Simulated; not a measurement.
## BiSe (Fm-3m)

These are results of DFT PBE, scalar-relativistic, plane waves, PAW, not measurements.

Plane waves to 420 eV, a k mesh through Γ of 12×12×12 on the computed 2-atom cell and Gaussian smearing (0.10 eV); no spin polarisation.

The structure is relaxed at this level of theory with its symmetry kept. Whether it is the stable form of this composition wasn't checked.

```
Bi Se
1.0
     0.00000    3.08006    3.08006
     3.08006    0.00000    3.08006
     3.08006    3.08006    0.00000
Bi Se
1 1
Direct
  0.00000 0.00000 0.00000
  0.50000 0.50000 0.50000
```

```
Space group                                                       : Fm-3m (No. 225)
Volume per atom                                                   : 29.22 Å³
Formation energy from the elements' standard states (uncorrected) : -0.160 eV/atom
Kohn–Sham band gap                                                : none (metal)
Density of states at the Fermi level                              : 1.58 states/eV per cell
Löwdin character within 0.5 eV of the Fermi level                 : Bi 6p 78 %, Se 4p 14 %
Bader charges (e)                                                 : Bi (1 in the cell) 0.69, Se (1 in the cell) -0.69
```

Spin-orbit coupling is left out, which matters for the bands of heavy elements. Spin polarisation was left out, and a magnetic state may lie lower.

Timing: 3 timed runs behind this (inputs of 2 to 3 atoms) took 9.8 to 25 s of wall time each, on one thread of Arm Neoverse V1 (where recorded). For example: PBE single point, 25 s. Launch command of the longest: `dft run input.yaml --threads 1 --pin off --max-ram 2560MiB --backend cpu --events-out ev --progress --plain --runs-dir out`. Some hosts were shared with other jobs. The program was a development build.
